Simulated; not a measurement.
# Th2N2O (P-3m1): zero-pressure volume and bulk modulus with revPBE + D4

An exercise on one series of results from a longer session: the logs are not shown, and one member is left open.

Method: DFT revPBE + D4, scalar-relativistic, plane waves, PAW.

13 further runs of the same task are left out: 13 set aside as unsound or not needed.

### The structure to begin with

The structure is trigonal, space group P-3m1 (No. 164). The conventional cell has a = 3.951 Å, b = 3.951 Å, c = 5.988 Å, α = 90.00°, β = 90.00°, γ = 120.00°. N (site symmetry 3m) is surrounded by 4 Th at 2.35 to 2.38 Å. Around O (site symmetry -3m) lie 6 Th at 2.74 Å. Th (site symmetry 3m) has 4 N at 2.35 to 2.38 Å and 3 O at 2.74 Å as nearest neighbours.

Coordinates:

```
CELL_PARAMETERS angstrom
3.95142 0.00000 0.00000
-1.97571 3.42203 0.00000
0.00000 0.00000 5.98794
ATOMIC_POSITIONS crystal
N 0.33333 0.66667 0.65122
N 0.66667 0.33333 0.34878
O 0.00000 0.00000 0.00000
Th 0.33333 0.66667 0.25322
Th 0.66667 0.33333 0.74678
```

An earlier run at PBE left this cell at 16.194 Å³/atom and -0.03 GPa (6×6×4 mesh), gap on the mesh 1.98 eV.

Set-up of the first run:

File input.yaml:

```yaml
crystal:
  lattice:
    - [3.9514165145, -1.0e-10, 0.0]
    - [-1.9757082571, 3.4220270825, 0.0]
    - [0.0, 0.0, 5.9879387031]
  atoms:
    - { symbol: "N", position: [0.3333333333, 0.6666666667, 0.6512244857] }
    - { symbol: "N", position: [0.6666666667, 0.3333333333, 0.3487755143] }
    - { symbol: O, position: [0.0, 0.0, 0.0] }
    - { symbol: Th, position: [0.3333333333, 0.6666666667, 0.2532242503] }
    - { symbol: Th, position: [0.6666666667, 0.3333333333, 0.7467757497] }
basis:
  ecutwfc: 420
  ecutrho_ratio: 4
kpoints:
  mp_grid: { grid: [6, 6, 4] }
hamiltonian:
  xc: revpbe
  dispersion: d4
scf:
  occupations: { method: gaussian, width: 0.05 }
output:
  forces: true
  stress: true
  eigenvalues: true
relax:
  f_tol: 0.02
  max_steps: 40
  cell: { stress_tol: 0.2, fix: [volume] }
```

Run with:

```
$ dft run input.yaml --threads 8 --pin off --max-ram 12288MiB --backend cpu --events-out ev --progress --plain --runs-dir out
```

Steps of the session up to this table: At the given cell; Stepping to 15.778 Å³/atom; Stepping to 15.714 Å³/atom; Volume × 0.98 of the new zero; Volume × 1.02 of the new zero; Volume × 1.04 of the new zero; Volume × 1.06 of the new zero.

One of the session's tables, all rows but one given; the rest of the session is left out.

It belongs to the step «Energy and pressure against volume». 

| volume (Å³/atom) | energy (meV/atom) | pressure (GPa) |
| --- | --- | --- |
| 15.400 | 2.73 | 2.83 |
| 15.714 | 0.00 | -0.01 |
| 16.028 | ? | ? |
| 16.342 | 9.98 | -4.91 |
| 16.657 | 21.70 | -6.98 |

Estimate the missing values for volume (Å³/atom) = 16.028.

Worked estimate for «energy (meV/atom)». A straight line through the neighbours (15.714, 0.00) and (16.342, 9.98) gives 0.00 + (9.98 − 0.00) × (16.028 − 15.714) / (16.342 − 15.714) = 4.99; a parabola fitted to 4 rows on both sides gives 2.59.

The run gave: energy (meV/atom): 2.63; pressure (GPa): -2.61. In «energy (meV/atom)» the line misses by +2.36 and the parabola by -0.04.

Time and hardware: 8 of the runs behind this (inputs of 5 atoms) took 2.5 to 4.6 s of wall time each (median 3.5 s), on 8 threads of Arm Neoverse V1. For example: PBE fixed-volume relaxation, 2.5 s. The hosts were shared, and the program was a development build.
